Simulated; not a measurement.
# BaCu2Se2: optics inputs, tried as typed

Aim: run 4 optics inputs for BaCu2Se2 as typed, and read from each log whether it ends well.

Computed with an electronic-structure code (plane waves, PAW; the settings change from run to run, as each input shows, unless a step's input says otherwise).

1 further run of the same task is left out (it didn't finish).

### Step 1. Starting point

The structure is tetragonal, space group I4/mmm (No. 139). Conventional cell: a = 4.037 Å, b = 4.037 Å, c = 13.191 Å, α = 90.00°, β = 90.00°, γ = 90.00°. Ba (site symmetry 4/mmm) has 8 Se at 3.39 Å and 8 Cu at 3.87 Å as nearest neighbours. Cu (site symmetry -4m2) is surrounded by 4 Se at 2.50 Å and 4 Cu at 2.85 Å. Around Se (site symmetry 4mm) lie 4 Cu at 2.50 Å and 4 Ba at 3.39 Å.

Structure file:

```cif
data_structure
_symmetry_space_group_name_H-M 'P 1'
_symmetry_Int_Tables_number 1
_cell_length_a 7.1870
_cell_length_b 7.1870
_cell_length_c 7.1870
_cell_angle_alpha 147.375
_cell_angle_beta 147.375
_cell_angle_gamma 46.809
_cell_volume 107.51
loop_
_atom_site_label
_atom_site_type_symbol
_atom_site_fract_x
_atom_site_fract_y
_atom_site_fract_z
_atom_site_occupancy
Ba1 Ba 0.00000 0.00000 0.00000 1
Cu1 Cu 0.75000 0.25000 0.50000 1
Cu2 Cu 0.25000 0.75000 0.50000 1
Se1 Se 0.36206 0.36206 0.00000 1
Se2 Se 0.63794 0.63794 0.00000 1
```

Cell and atoms come from an earlier r2SCAN relaxation. No spin polarisation is used; should the compound be magnetic, its bands and low-energy spectrum would differ. 

For scale, an earlier run with the standard settings (PBE, 6×6×6, gaussian width 0.1 eV, scissors 0 eV) gave ε∞ 12.75 (xx, yy), 12.16 (zz); tallest peak of ε₂: 9.8 at 4.00 eV.

### Step 2. Input 1

input.yaml

```yaml
crystal:
  lattice:
    - [-2.0186796469, 2.0186796469, 6.5956812737]
    - [2.0186796469, -2.0186796469, 6.5956812737]
    - [2.0186796469, 2.0186796469, -6.5956812737]
  atoms:
    - { symbol: Ba, position: [0.0, 0.0, 0.0] }
    - { symbol: Cu, position: [0.75, 0.25, 0.5] }
    - { symbol: Cu, position: [0.25, 0.75, 0.5] }
    - { symbol: Se, position: [0.3620649044, 0.3620649044, 0.0] }
    - { symbol: Se, position: [0.6379350956, 0.6379350956, 0.0] }
kpoints:
  mp_grid: { grid: [4, 4, 4] }
hamiltonian:
  xc: r2scan
scf:
  occupations: { method: fixed }
output:
  optics:
    e_range: [0.5, 10]
    de: 0.1
    sigma: 5
    scissors: 0
    scheme: fermi_dirac
    bands: { spectra_wanted_up_to: 10 }
```

Started as:

```bash
$ dft run input.yaml --threads 2 --pin off --max-ram 29491MiB --backend cpu --events-out ev --progress --plain --runs-dir out
```

Log:

```text
basis.fft_grid_basis auto: the FFT boxes are laid along the combinations [[1, 0, 1], [0, 1, 1], [0, 0, 1]] of the cell's own vectors, 4.037, 4.037 and 7.187 Å long. The dense box has 30×30×54 points. Along the cell's own vectors, as sized, it would have 54×54×54, 3.24 times as many. Of the 16 symmetry operations that the crystal satisfies within crystal.symmetry.tolerance (time reversal apart; of a slab, those that keep its plane) the dense box along the cell's own vectors carries 16, and the one as laid loses 12 of those. basis.fft_grid_basis: typed keeps the cell's own vectors: state it where this run's energies or levels are differenced outside the engine with another run's, or held beside a run that keeps those vectors.
Engine: dft, x86_64-unknown-linux-gnu
Pseudopotentials: kind: paw
Pseudopotential: Ba, paw, valence charge 10, recommended cutoff 500 eV (meta_gga), Ba.paw
Pseudopotential: Cu, paw, valence charge 19, recommended cutoff 500 eV (meta_gga), Cu.paw
Pseudopotential: Se, paw, valence charge 16, recommended cutoff 500 eV (meta_gga), Se.paw
Functional definition: r2SCAN
  parameter k0 = 0.174
  parameter k1 = 0.065
  parameter a1 = 4.9479
  exchange = r2scan_x(k0 = k0, k1 = k1, a1 = a1)
  correlation = r2scan_c
Crystal: 5 atoms, lattice volume = 107.511 Å³
Basis set: ecut = 500 eV, 2753 PW (Γ), FFT grids on a1+a3, a2+a3, a3, exchange–correlation on 120×120×216 points (64 copies of the dense FFT grid, shifted against one another)
Bands: 48, of which v1, the nominal top of the filled ones, is band 40 counted from 1 (39 counted from 0)
Symmetry: 16 space group operations
Space group: I4/mmm (ITA 139), of the structure as read, at distance tolerance 4.8e-5 Å
k-points: 13 of 64
Non-local potential: Ba, projectors of the file, l = 0: 3, l = 1: 2, l = 2: 2, l = 3: 2
Non-local potential: Cu, projectors of the file, l = 0: 3, l = 1: 2, l = 2: 3, l = 3: 1
Non-local potential: Se, projectors of the file, l = 0: 2, l = 1: 2, l = 2: 3, l = 3: 1
PAW form: soft (Blöchl's): semilocal exchange-correlation on the pseudo side does not see the compensation charge
PAW frozen core: Ba, regenerated for the run's functional (the file was generated under x = pbe(κ = 0.804, μ = 0.2195149727645171), c = pbe(β = 0.06672455060314922))
PAW frozen core: Cu, regenerated for the run's functional (the file was generated under x = pbe(κ = 0.804, μ = 0.2195149727645171), c = pbe(β = 0.06672455060314922))
PAW frozen core: Se, regenerated for the run's functional (the file was generated under x = pbe(κ = 0.804, μ = 0.2195149727645171), c = pbe(β = 0.06672455060314922))
PAW one-centre angular grid: Ba, 302 points (default); XC on 160 Gauss nodes
PAW one-centre angular grid: Cu, 590 points (default); XC on 160 Gauss nodes
PAW one-centre angular grid: Se, 590 points (default); XC on 160 Gauss nodes
Initial density: superposition of atomic densities (neutral atoms: chi_scale 0, normalization atom), corrected by the library's trained network
Initial wavefunctions: pseudopotential atomic-orbital guess
Functional: x = r2scan, c = r2scan; τ floored in thin density (d = 2e-4 eV/Å³)
SCF iter   1: F=—  HF=-30188.290653 eV  |F-HF|=—  |Δ(HF+E_count)|=         —  Δρ=2.61e-2  dr2=5.59e-1  dr2_τ=1.11e-2  ethr=1.77e-3  ⟨swp⟩=4.5  Hψ=2294  notcnv=0  defer=62
preconditioner: auto → Resta (q_TF=auto, 2.597 Å⁻¹)  ε∞=6.6  [insulator: Δε(μ)=1.041 eV  Ē_g=9.810 eV  n_scr=32 (ndim 8)  ℏωp=23.2 eV  f_vac=0.007  ε∞_Penn≈6.6]
SCF iter   2: F=—  HF=-30188.331438 eV  |F-HF|=—  |Δ(HF+E_count)|=   4.08e-2  Δρ=1.59e-2  dr2=1.62e-1  dr2_τ=3.65e-3  ethr=6.98e-4  ⟨swp⟩=2.5  Hψ=1268  notcnv=0  defer=71
SCF iter   3: F=—  HF=-30188.277134 eV  |F-HF|=—  |Δ(HF+E_count)|=   5.43e-2  Δρ=6.68e-3  dr2=5.25e-2  dr2_τ=3.03e-4  ethr=2.03e-4  ⟨swp⟩=2.2  Hψ=1128  notcnv=0  defer=77
SCF iter   4: F=—  HF=-30188.266783 eV  |F-HF|=—  |Δ(HF+E_count)|=   1.04e-2  Δρ=1.09e-3  dr2=2.14e-3  dr2_τ=5.35e-5  ethr=6.56e-5  ⟨swp⟩=3.0  Hψ=963  notcnv=0  defer=78
SCF iter   5: F=—  HF=-30188.266874 eV  |F-HF|=—  |Δ(HF+E_count)|=   9.10e-5  Δρ=7.65e-4  dr2=5.89e-4  dr2_τ=1.34e-5  ethr=2.68e-6  ⟨swp⟩=2.0  Hψ=1052  notcnv=0  defer=78
SCF iter   6: F=—  HF=-30188.266935 eV  |F-HF|=—  |Δ(HF+E_count)|=   6.11e-5  Δρ=3.30e-4  dr2=1.16e-4  dr2_τ=7.10e-7  ethr=7.36e-7  ⟨swp⟩=2.0  Hψ=883  notcnv=0  defer=78
SCF iter   7: F=—  HF=-30188.266939 eV  |F-HF|=—  |Δ(HF+E_count)|=   3.88e-6  Δρ=9.36e-5  dr2=6.84e-6  dr2_τ=8.25e-8  ethr=1.45e-7  ⟨swp⟩=2.0  Hψ=866  notcnv=0  defer=55
SCF iter   8: F=—  HF=-30188.266931 eV  |F-HF|=—  |Δ(HF+E_count)|=   8.15e-6  Δρ=1.55e-5  dr2=2.89e-7  dr2_τ=6.48e-9  ethr=8.56e-9  ⟨swp⟩=2.0  Hψ=1062  notcnv=0  defer=40
SCF iter   9: F=—  HF=-30188.266931 eV  |F-HF|=—  |Δ(HF+E_count)|=   1.20e-7  Δρ=6.62e-6  dr2=4.16e-8  dr2_τ=3.75e-10  ethr=3.61e-10  ⟨swp⟩=2.0  Hψ=898  notcnv=0  defer=40
SCF iter  10: F=—  HF=-30188.266931 eV  |F-HF|=—  |Δ(HF+E_count)|=   7.35e-9  Δρ=6.05e-7  dr2=4.67e-10  dr2_τ=6.91e-12  ethr=5.20e-11  ⟨swp⟩=2.0  Hψ=834  notcnv=0  defer=40
SCF iter  11: F=—  HF=-30188.266931 eV  |F-HF|=—  |Δ(HF+E_count)|=  3.57e-10  Δρ=1.39e-7  dr2=1.90e-11  dr2_τ=4.54e-13  ethr=1.00e-12  ⟨swp⟩=2.0  Hψ=1099  notcnv=0  defer=40
SCF iter  12: F=-30188.266931 eV  HF=-30188.266931 eV  |F-HF|=3.64e-12  |Δ(HF+E_count)|=  1.46e-11  Δρ=5.29e-8  dr2=2.56e-12  dr2_τ=4.33e-14  ethr=1.00e-12  ⟨swp⟩=12.8  Hψ=3002  notcnv=0
SCF 1 converged in 12 iterations: F = -30188.266931 eV  dr2 = 2.56e-12
NSCF: frozen V_eff on 13 k-points
Optics k sum: 0 of 13 k-points
[...]
NSCF: frozen V_eff on 1 k-points
NSCF: frozen V_eff on 1 k-points
output.optics: what the bands over the 173 summed would add to eps1, eps2 and the energy-loss function is held between a lower and an upper bound (3 Lanczos steps). eps1, eps2 and their loss function (loss_summed_bands) are given on every row as the summed bands alone make them. Along an axis, on a row where the two bounds hold the loss function to about 1 % of the greater of itself and 0.5 % of |1/eps|, its cell (loss_completed) is given, with the completed eps1 and eps2 that it is formed of (a cell that is left empty reads nan in the table and null in the record). The two bounds hold it so along every axis on all 96 rows up to 10.000 eV. The run works to bound the rows up to 10.000 eV and no higher ones: a peak of the loss function over that energy may be left empty with no warning. To have the run work for it, set output.optics.bands.spectra_wanted_up_to to a higher energy. perfect_screening_sum, loss_f_sum_n_eff and, beside carriers, perfect_screening_limit are those of loss_summed_bands: over the bounded function the two sums would run over rows that are not all bounded, and lack what the bands left out lay past the top of the energy grid. Bounded is said of the bands left out alone, which are those that the basis at basis.ecutwfc holds: it says nothing of that cutoff, of the k-point mesh, of what the sum inside its cells errs by (eps2_relative_error), of the factors of all_electron_strengths, nor of how far the SCF is converged. The bands left out are taken at the k-points, and what their mean over the points' cells stands off that by is in neither bound: the run's estimate of it, which the test of a row counts in, is 0.00 % of |eps| at the most among the values given; where the mean stood off by over 0.5 % the points' spread read 0.1 to 3 times that
SCF converged after 12 iterations
Free energy (F): -30188.266931 eV
Harris-Foulkes:  -30188.266931 eV  (|F-HF|=3.64e-12)
Internal energy: -30188.266931 eV  (E = F + TS)
E sigma→0 (E₀):  -30188.266931 eV
Fermi energy:    11.323276 eV
--- Per-component energies (eV) ---
  E_band       = -1663.634260
  E_kinetic    = 1009.987332
  E_local      = -17956.436787  (includes V_loc(G=0)·N_el)
  E_nonlocal   = -319.686812
  E_hartree    = 8409.000872
  E_xc         = -520.835528
  E_vxc        = -606.263301  (∫ρ·V_xc dr)
  E_paw        = -12479.535171  (= ΣΔE_a)
  E_vpaw       = -643.702533  (= ΣTr[D̂ρ^β])
  E_aug_tail   = -0.000120  (compensation charges beyond the density's cutoff)
  E_vtau       = 34.466395  (kinetic-family band-sum trace: ∫τ·v_τ [+ j·A + Jᵃ·Aᵃ] dr)
  E_ewald      = -8326.699376
  E_core_change = -4.061341  (= ΣΔE_core)
  E_smearing   = -0.000000  (= −TS)
  E_closure    = -0.000000  (closes the sum)
  Σ components = -30188.266931   (vs F -30188.266931, Δ=0.00e0)
--- Band table (eV; the first three rows and the last of 13) ---
  k-point 0: bands = ["-104.2284", "-104.2266", "-60.0932", "-60.0920", "-60.0920", "-60.0907", "-60.0782", "-60.0782", "-37.1316", "-37.1316", "-37.1316", "-37.1316", "-37.1286", "-37.1280", "-37.1230", "-37.1229", "-37.1203", "-37.1202", "-17.7718", "-3.3063", "-3.0538", "-2.3693", "-2.3693", "-1.3868", "5.3150", "7.4294", "7.4294", "7.4484", "7.7906", "7.7906", "8.4805", "9.1551", "9.2978", "9.6810", "9.7937", "9.7937", "10.0336", "11.3145", "11.3145", "11.3233", "12.0096", "12.8780", "14.5958", "14.7914", "15.0435", "16.4539", "16.4539", "16.5857"]
  k-point 1: bands = ["-104.2279", "-104.2271", "-60.0927", "-60.0926", "-60.0913", "-60.0858", "-60.0845", "-60.0776", "-37.1318", "-37.1317", "-37.1316", "-37.1315", "-37.1285", "-37.1279", "-37.1228", "-37.1227", "-37.1204", "-37.1203", "-17.7186", "-3.3426", "-2.8354", "-2.6577", "-1.9046", "-1.8244", "5.6609", "6.4046", "6.8852", "7.4354", "7.4738", "7.9543", "8.7233", "9.0806", "9.1671", "9.2379", "9.4387", "9.4505", "10.1590", "10.2879", "10.5389", "10.8664", "13.6496", "14.5504", "14.7181", "15.1991", "15.5880", "15.7826", "16.6906", "17.2578"]
  k-point 2: bands = ["-104.2275", "-104.2275", "-60.0934", "-60.0934", "-60.0919", "-60.0919", "-60.0770", "-60.0770", "-37.1319", "-37.1318", "-37.1316", "-37.1315", "-37.1285", "-37.1279", "-37.1225", "-37.1225", "-37.1204", "-37.1204", "-17.6672", "-2.9307", "-2.9260", "-2.4442", "-2.2751", "-2.0309", "5.4654", "5.8325", "6.7621", "6.9938", "7.5427", "8.2773", "8.7848", "8.8502", "8.9030", "9.0955", "9.4133", "9.4855", "9.4858", "9.5638", "10.1475", "10.2062", "13.5911", "14.5750", "15.5327", "15.9992", "16.3093", "16.6774", "17.8236", "18.4952"]
  k-point 12: bands = ["-104.2284", "-104.2266", "-60.0932", "-60.0920", "-60.0920", "-60.0907", "-60.0782", "-60.0782", "-37.1317", "-37.1317", "-37.1315", "-37.1315", "-37.1286", "-37.1280", "-37.1230", "-37.1229", "-37.1203", "-37.1202", "-17.7717", "-3.6435", "-2.4468", "-2.3695", "-2.3695", "-1.7013", "6.3792", "6.5218", "7.3199", "7.3199", "7.9144", "7.9144", "8.4812", "9.2340", "9.5098", "9.6490", "9.6817", "9.8882", "9.8882", "10.0336", "11.2233", "11.2233", "12.1167", "13.4708", "14.8780", "15.6576", "15.9894", "16.0665", "16.5739", "16.8180"]
```

Run time: 77 s. Hardware: 2 threads of AMD EPYC 7R13 (Zen 3), shared host; peak memory 1.7 GiB.

optics.tsv begins:

```
# eps_inf(xx yy zz) = 4.258189 4.258189 4.219399
# eps_inf_bands = all
# eps_inf_summed_bands(xx yy zz) = 4.229557 4.229557 4.190813
# eps_inf_completed(xx yy zz) = 4.258189 4.258189 4.219399
# eps2_relative_error = 0.0007
# eps_inf_relative_error = 0.0045
# f_sum_n_eff(xx yy zz) = 42.684831 42.684831 42.648945 of n_electrons = 80.000000
# n_bands = 173
# n_bands_set_by = photon_energy
# valid_up_to_ev = 6.845665
# least_direct_gap_ev = 6.863695e-1 at k(fractional) = 0.000000 0.000000 0.000000, k_point = 0, channel = 0, bands = 39 40 (counted from 0)
```

The dielectric function from optics.tsv (yy equals xx), one row in 3, cut at 6.8 eV, above which the bands summed leave lines out:

```csv
E (eV),ε₂ xx,ε₂ zz,ε₁ xx,ε₁ zz
0.50,0.20,0.20,4.22,4.18
0.80,0.32,0.32,4.21,4.17
1.10,0.44,0.44,4.19,4.15
1.40,0.56,0.55,4.16,4.12
1.70,0.68,0.67,4.13,4.09
2.00,0.79,0.78,4.09,4.05
2.30,0.90,0.89,4.05,4.01
2.60,1.01,1.00,4.00,3.96
2.90,1.12,1.10,3.94,3.90
3.20,1.22,1.20,3.88,3.85
3.50,1.31,1.29,3.82,3.78
3.80,1.41,1.39,3.75,3.71
4.10,1.50,1.47,3.68,3.64
4.40,1.58,1.55,3.60,3.57
4.70,1.66,1.63,3.52,3.49
5.00,1.73,1.70,3.44,3.41
5.30,1.80,1.77,3.35,3.32
5.60,1.86,1.83,3.26,3.24
5.90,1.92,1.89,3.17,3.15
6.20,1.98,1.94,3.08,3.06
6.50,2.02,1.99,2.99,2.97
6.80,2.07,2.03,2.90,2.88
```

What is wrong: No error, yet the numbers are spoiled by the input. A broadening of 5 eV washes out every line. Fix: take about 0.1 eV.

(Continued in part 2 of 4.)
